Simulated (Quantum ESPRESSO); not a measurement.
**SiC (Moissanite 3C) under changes of volume**

One of the cells (10.346 Å³/atom); the others are scaled copies at fixed shape and fractional positions:

```
Si C
1.0
     0.00000    2.17900    2.17900
     2.17900    0.00000    2.17900
     2.17900    2.17900    0.00000
Si C
1 1
Cartesian
  0.0000 0.0000 0.0000
  3.2685 3.2685 3.2685
```

```yaml
Program: Quantum ESPRESSO 7.5
Functional: BEEF-vdW
Potentials_or_basis: PseudoDojo 0.4.1 SR PBE standard
Cutoff: 1116 eV
Density_cutoff: 4463 eV
k_mesh: 10 × 10 × 10
Occupations: fermi-dirac, width 0.05 eV
Spin: no spin polarisation
```

```tsv
volume (Å³/atom)	energy over the lowest point (meV/atom)	pressure (GPa)	gap on the mesh (eV)
9.725	30.37	15.7	1.56
9.932	13.65	10.2	1.59
10.139	3.73	5.1	1.61
10.346	0.00	0.6	1.63
10.553	?	?	?
10.760	8.80	-7.3	1.67
10.967	20.34	-10.7	1.69
```

**Question.** What does the run at 10.553 Å³/atom give?

**Answer.** Energy over the lowest point 1.86 meV/atom; pressure -3.5 GPa; gap on the mesh 1.65 eV.

Worked out: A Birch-Murnaghan fit of order 3 (a polynomial in V^(-2/3)) to the other rows has its minimum at 10.38 Å³/atom with B0 = V·E''(V) = 214 GPa and B' = 3.9. It gives 1.86 meV/atom at 10.553 Å³/atom, against the run's 1.86, and -dE/dV = -3.5 GPa, against -3.5. A straight line through the other rows of the gap, of slope 1.05 eV per unit of ln V, gives 1.65 eV, against the run's 1.65.

Energies are extrapolated to zero smearing.

Caveats: the potentials were made for another functional, which shifts forces and pressure.

A mesh can miss the band edges.

Cost: 7 timed runs behind this (BEEF-vdW single point; inputs of 2 atoms) took 71 s of wall time each, on one thread of Arm Neoverse V1. Launch command: `OMP_NUM_THREADS=1 pw.x -in pw.in > pw.out`. The hosts were shared with other jobs, which can slow a run.
